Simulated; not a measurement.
All numbers below come from DFT PBE, scalar-relativistic, plane waves, PAW.

Settings: cutoff 420 eV, Γ-centred mesh 9×9×4 on the computed 8-atom cell, Gaussian smearing of 0.10 eV; no spin polarisation.

Structure with the computed forces (eV/Å) in the last three columns:

```xyz
8
Lattice="5.0430 0.0000 0.0000 -2.5215 4.3673 0.0000 0.0000 0.0000 9.7324" Properties=species:S:1:pos:R:3:forces:R:3 pbc="T T T" pressure_GPa=2.30
Na    0.0000    2.9116    5.6932    0.0000    0.0000   -0.1860
Na    2.5215    1.4558    0.8270    0.0000    0.0000   -0.1860
Na    0.0000    2.9116    8.9054    0.0000    0.0000    0.1860
Na    2.5215    1.4558    4.0392    0.0000    0.0000    0.1860
Mg    0.0000    0.0000    2.4331    0.0000    0.0000    0.0000
Mg    0.0000    0.0000    7.2993    0.0000    0.0000    0.0000
Pb    0.0000    2.9116    2.4331    0.0000    0.0000    0.0000
Pb    2.5215    1.4558    7.2993    0.0000    0.0000    0.0000
```

Stress tensor (GPa, compression positive):

```
2.20 0.00 0.00
0.00 2.20 0.00
0.00 0.00 2.52
```

Spin–orbit coupling is left out, which can shift energies with elements as heavy as these.

The PBE single point behind this (8 atoms in its input) took 24 s of wall time on one thread (processor not recorded). The program was a development build.
